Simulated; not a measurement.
**Settings and field gradients in BaZnCO₃F₂**

Cell: a Materials Project structure (computed, not necessarily an observed phase), taken as it stands.

Space group P6_3/m (No. 176); a = 4.9202, c = 10.1336 Å, γ = 120.00°.

| site | Wyckoff | site symmetry | x | y | z |
| --- | --- | --- | --- | --- | --- |
| Ba | 2b | -3.. | 0.0000 | 0.0000 | 0.0000 |
| Zn | 2c | -6.. | 0.3333 | 0.6667 | 0.2500 |
| C | 2d | -6.. | 0.6667 | 0.3333 | 0.2500 |
| O | 6h | m.. | 0.6207 | 0.7238 | 0.7500 |
| F | 4f | 3.. | 0.6667 | 0.3333 | 0.9521 |

One atom of each set is listed.

Reference run. Computed with an electronic-structure code: DFT, PBE, plane waves and PAW, scalar-relativistic, 420 eV cutoff, Γ-centred 5×5×3 k-points, Fermi–Dirac smearing 0.02 eV.

It gives V_zz (10²¹ V/m²) O 11.55 (η 0.54), F 4.82 (η 0.00), Ba 4.65 (η 0.00), among others. Each of these runs changes the input as listed (caps on SCF iterations aside):

A. hamiltonian.xc: pbe → pbe96
B. scf.algorithm: not typed → direct_min; hamiltonian.xc: pbe → rpbe

Problem. How does each run end, and how far do the gradients move?

Solution. 

```csv
run,O V_zz (η),F V_zz (η),Ba V_zz (η),"largest change of a gradient tensor, all atoms",note
A,–,–,–,–,refused: hamiltonian.xc: unknown variant `pbe96`
B,11.69 (0.53),4.79 (0.00),4.68 (0.00),0.15,converged; another functional
```

Run B moves a gradient tensor by up to 0.15, on O (V_zz from 11.55 to 11.69). Run A holds an unknown functional.

In run B the shift comes from hamiltonian.xc: the other keys steer the path to self-consistency or leave the density as it is.

On the reference run: Without spin–orbit coupling (the program notes it for Ba) the gradients can shift by some per cent, and by up to a factor of two, as the program warns.
